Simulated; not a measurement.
A first try at a convergence test of the k-point mesh of BP, space group P6_3mc, using the program's Python interface.

The script, `kconv_bp.py`:
```python
"""k-point test for BP."""

import csv
import logging
import sys

import dft as az

logging.basicConfig(stream=sys.stdout, format="[%(levelname)s] %(message)s")
logger = logging.getLogger("run")
logger.setLevel(logging.INFO)

bp = (
    az.Lattice.of((3.188316, 0.0, 0.0), (-1.594158, 2.761162, 0.0), (0.0, 0.0, 5.290074))
    .atom("B", (2 / 3, 1 / 3, 0.500407))
    .atom("B", (1 / 3, 2 / 3, 0.000407))
    .atom("P", (2 / 3, 1 / 3, 0.874593))
    .atom("P", (1 / 3, 2 / 3, 0.374593))
)

setup = bp.calculation()
setup = setup.basis(60)
setup = setup.occupations("fixed")
setup = setup.functional("lda")
setup = setup.scf(max_iterations=95)
setup = setup.stress()

rows = []
for value in [1.0, 0.6, 0.4, 0.3]:
    r = setup.kpoints(spacing=value).run(threads=1, pin="off").report
    rows.append((value, r["free_energy_ev"] / len(r["lattice"]["sites"]), r["n_iterations"], sum(r["stress_gpa"][i][i] for i in range(3)) / 3, r["n_kpoints"]))

with open("kconv.csv", "w", newline="") as handle:
    writer = csv.writer(handle)
    writer.writerow(["spacing (1/A)", "F/atom (eV)", "iterations", "P (GPa)", "k-points"])
    writer.writerows([round(v, 5) if isinstance(v, float) else v for v in row] for row in rows)

# the last row is the reference
for row in rows[:-1]:
    shift = 1000 * (row[1] - rows[-1][1])
    logger.info(f"{row[0]}: {shift:+.2f} meV/atom" + ("  (within 1 meV)" if abs(shift) < 1 else ""))
```

```console
$ python kconv_bp.py
DeckWarning: basis.ecutwfc = 60 eV is below the records' recommended 420 eV, and the density's cutoff is lower with it unless basis.ecutrho_ratio is high enough to keep the records' density cutoff: compare with a run at a higher cutoff
RunWarning: iter 1: σ=0 fill of 8 bands saw a band overlap (occupied 11.9567 eV > unoccupied 11.4593 eV) — on an unconverged iterate often a transient of an unconverged empty band; one that stands at [...]
[INFO] 1.0: +290.75 meV/atom
[INFO] 0.6: +2.84 meV/atom
[INFO] 0.4: +2.46 meV/atom
```
(Warnings from the package without file and line, shortened, repeats left out.)

The script ran to its end, but the result can't be trusted. Why?

The fault: the plane-wave cutoff is far below what the potentials need. The correction:

```diff
--- before
+++ after
@@ -21,3 +21,3 @@
 setup = bp.calculation()
-setup = setup.basis(60)
+setup = setup.basis(470)
 setup = setup.occupations("fixed")
```

After the fix:

```console
$ python kconv_bp.py
[INFO] 1.0: +166.45 meV/atom
[INFO] 0.6: +46.46 meV/atom
[INFO] 0.4: +6.42 meV/atom
```

`kconv.csv`, as written:
```csv
spacing (1/A),F/atom (eV),iterations,P (GPa),k-points
1.0,-438.13831,6,-2.68946,6
0.6,-438.2583,6,-3.92477,8
0.4,-438.29834,6,-4.62572,14
0.3,-438.30476,6,-4.71717,30
```

Caveats:
- Pressure is positive in compression.
- The structure comes from a database of computed cells and needn't be a stable or known phase.
- Shifts are counted from the finest mesh, which is itself no proven limit.
- The whole script took 3.6 s on 1 thread of Arm Neoverse V2, on a shared host, peak memory 0.35 GiB.

(Lines on the test bed's own set-up are left out of the output.)
